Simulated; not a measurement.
A run of the program is set up as follows.

The input input.yaml:

```yaml
crystal:
  lattice:
    - [1.9998985427, 1.154641962, 3.1223286876]
    - [-1.9998985427, 1.154641962, 3.1223286876]
    - [0.0, -2.309283924, 3.1223286876]
  atoms:
    - { symbol: Bi, position: [0.007272, 0.007272, 0.007272] }
    - { symbol: O, position: [0.267728, 0.267728, 0.267728] }
hamiltonian:
  xc: pbe
  pseudopotentials: { kind: paw }
kpoints:
  mp_grid: { grid: [8, 8, 8] }
scf:
  occupations: { method: fermi_dirac, width: 0.05 }
output:
  forces: true
  stress: true
  eigenvalues: true
  write_density: true
  write_potential: true
  elf: true
  volumetric_format: npy
relax:
  f_tol: 0.01
  max_steps: 40
  cell: { stress_tol: 0.05, p_target: 5.0 }
```

Potentials or basis: built-in PAW.

Run with:

```bash
$ dft run input.yaml --threads 2 --pin off --max-ram 5632MiB --backend cpu --events-out ev --progress --plain --runs-dir out
```

Task: Estimate the band gap on the k mesh.

Result: None (metal or under the smearing width).

Task: Predict the relaxed volume.

Result: 19.84 Å³/atom.

Final structure:
```
CELL_PARAMETERS angstrom
2.04109 1.17842 2.74998
-2.04109 1.17842 2.74998
0.00000 -2.35684 2.74998
ATOMIC_POSITIONS crystal
Bi 0.99084 0.99084 0.99084
O 0.28416 0.28416 0.28416
```

Caveat: the pressure holds a Pulay correction of +0.3 GPa for the finite cutoff; spin-orbit coupling is left out, which moves the levels of the heavy elements; an odd number of electrons without spin polarisation forces a metal; a magnetic or distorted state may lie lower.

Time and hardware: the PBE cell relaxation behind this (2 atoms in its input) took 47 s (wall time) on 2 threads of Arm Neoverse V1, with a peak memory of 0.36 GiB. The host was shared, so the time is rough. The program was a development build.
